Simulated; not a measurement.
## E(M) for MnCuO2 (C2/m)

Geometry: a structure from COD that may be a prediction; nothing is relaxed.

Functional, mesh and filling: LDA, 11×11×5 k mesh, Fermi–Dirac smearing of 0.05 eV. PAW means the program on its default frozen-core files. Site moments are integrated in spheres about the atoms.

The reference run was typed so:

```yaml
crystal:
  lattice:
    - [2.765, -1.442, 0.0]
    - [2.765, 1.442, 0.0]
    - [-1.4867050749, 0.0, 5.7075486875]
  atoms:
    - { symbol: Mn, position: [0.0, 0.0, 0.0], spin: 4.0 }
    - { symbol: Cu, position: [0.5, 0.5, 0.5] }
    - { symbol: O, position: [0.416, 0.416, 0.143] }
    - { symbol: O, position: [0.584, 0.584, 0.857] }
magnetization:
  spin_polarized: true
kpoints:
  mp_grid: { grid: [11, 11, 5] }
scf:
  occupations: { method: fermi_dirac, width: 0.05 }
  lower_state_search: "off"
hamiltonian:
  xc: lda
  pseudopotentials: { kind: paw }
output:
  forces: true
  stress: true
  eigenvalues: true
  populations: true
  dos: { projected: true, de: 0.1, e_range: [-8, 5] }
  write_density: true
  write_potential: true
  elf: true
  volumetric_format: npy
```

Command: `dft run input.yaml --threads 2 --pin off --max-ram 6144MiB --backend cpu --events-out ev --progress --plain --runs-dir out`

The input for «total moment held at 5.37 μB» by PAW differs from it in these lines, output keys apart:

```diff
-    - { symbol: Mn, position: [0.0, 0.0, 0.0], spin: 4.0 }
+    - { symbol: Mn, position: [0.0, 0.0, 0.0], spin: 5.37 }
+  initial_magnetization: 5.37
+  spin_locking: { lock_magnetization: hard }
```

Each run fixes M = N↑ − N↓ with two Fermi levels; the holding field B = (E_F↑ − E_F↓)/2μB is the slope of the free energy against M over μB. Energies count from each method's free run. The held moment starts on the atoms that carry the free run's moments.

The free PAW run: Site moments (μB): Mn1 2.69, Cu2 0.02, O3 0.08, O4 0.08. Cell moment 3.58 μB.

| M (μB/cell) | ΔF PAW (meV/cell) | B, PAW (T) | largest site moment, PAW (μB) | pressure, PAW (GPa) |
| --- | --- | --- | --- | --- |
| 0.00 | +571.9 | – | 0.00 | -6.1 |
| 1.18 | +414.4 | -4427 | 1.01 | -4.7 |
| 2.40 | +121.8 | ? | 1.93 | -0.7 |
| 3.22 | +22.0 | -1728 | 2.48 | 4.1 |
| 3.94 | +38.9 | +4924 | 2.87 | 8.7 |
| 4.48 | +583.6 | ? | 2.92 | 11.3 |
| 5.37 | +1901.9 | +30136 | 2.99 | 15.8 |

Task: Fill in "B, PAW (T)" for the row "2.40".

Result: -2234.

Task: Fill in "B, PAW (T)" for the row "4.48".

Result: +21108.

Against an unpolarised PAW run, spin polarisation gains 143.0 meV per atom; the pressure goes from -6.1 to 6.4 GPa, the usual magnetovolume effect: the magnetic state wants the larger volume.

Task: Check μB·B = dF/dM between M = 3.94 and 4.48 μB with the PAW numbers.

Result: ΔF/ΔM = +544.7 meV / 0.54 = +1008.7 meV per μB, which is +17427 T with μB = 0.05788 meV/T. The mean of the two holding fields is +13016 T. The slope equals the mean of B over the step, so the two agree where B(M) is nearly straight between its ends; here they part, since B(M) bends or the state changes within the step.

Separate runs put a uniform field on the spins (g = 2):

```tsv
field (T)	M PAW (μB/cell)
200	3.606
1000	3.699
3000	3.861
```

The rows needn't lie on one branch: at M = 0 the run is unmagnetised, so slopes across such rows needn't follow B.

The PAW files were made with PBE; the program remakes their cores once for the run's functional and then keeps them frozen. The runs typed with the search for lower states off end where their start leads. The magnetic state is the one that this cell and start allow. It needn't be the compound's measured order, which may need a larger cell or be absent. Left out because it ended in another state than the free PAW run, which leaves no common zero: LAPW, free moments.

Timing: 12 timed runs behind this (inputs of 4 atoms) needed 4.3 to 18 s of wall time each (median 13 s), on 2 threads of Intel Xeon 6975P-C (Granite Rapids). The hosts were shared, so the times are rough. The program was a development build.
